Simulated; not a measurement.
Crystal: SnS.

```xyz
4
Lattice="2.0740 -5.7400 0.0000 2.0740 5.7400 0.0000 0.0000 0.0000 4.1770" Properties=species:S:1:pos:R:3 pbc="T T T"
Sn    2.0740    4.3624    3.1327
Sn    2.0740   -4.3624    1.0442
S     2.0740    1.7335    3.1327
S     2.0740   -1.7335    1.0442
```

Measurements of this composition are mostly on another form, of space group No. 62.

* Program: an electronic-structure code
* Task: relaxation of cell and atoms
* Functional: PBE
* Potentials or basis: built-in PAW
* Cutoff: 420 eV (not typed: the program's choice for these potentials)
* k mesh: 7 × 7 × 7
* Occupations: fermi-dirac, width 0.05 eV
* Spin: no spin polarisation

At the start: volume 24.86 Å³/atom.

Where does the relaxation end?

It ends after 6 steps and the volume is 25.08 Å³/atom (+0.9 %); space group Cmcm (No. 63, to 0.05 Å).

Step by step:
```tsv
step	energy change (eV)	largest force (eV/Å)	volume (Å³)
1	0.0000	0.4270	99.45
2	-0.0480	0.0349	100.01
3	-0.0494	0.0240	100.13
4	-0.0497	0.0010	100.57
5	-0.0498	0.0002	100.30
6	-0.0500	0.0001	100.30
```

Final structure:
```cif
data_structure
_symmetry_space_group_name_H-M 'P 1'
_symmetry_Int_Tables_number 1
_cell_length_a 6.2638
_cell_length_b 6.2638
_cell_length_c 4.1178
_cell_angle_alpha 90.000
_cell_angle_beta 90.000
_cell_angle_gamma 141.624
_cell_volume 100.30
loop_
_atom_site_label
_atom_site_type_symbol
_atom_site_fract_x
_atom_site_fract_y
_atom_site_fract_z
_atom_site_occupancy
Sn1 Sn 0.12845 0.87155 0.75000 1
Sn2 Sn 0.87155 0.12845 0.25000 1
S1 S 0.34823 0.65177 0.75000 1
S2 S 0.65177 0.34823 0.25000 1
```

Caveat: the plane-wave basis is chosen anew once the cell has moved, so the energies of steps on either side of that aren't comparable.

The PBE cell relaxation behind this (4 atoms in its input) needed 30 s of wall time on 2 threads of Intel Xeon at 2.7 GHz, with a peak memory of 0.51 GiB. The command was `dft run input.yaml --threads 2 --pin off --max-ram 5632MiB --backend cpu --events-out ev --progress --plain --runs-dir out`. The host was shared, so the time is rough. The program was a development build.
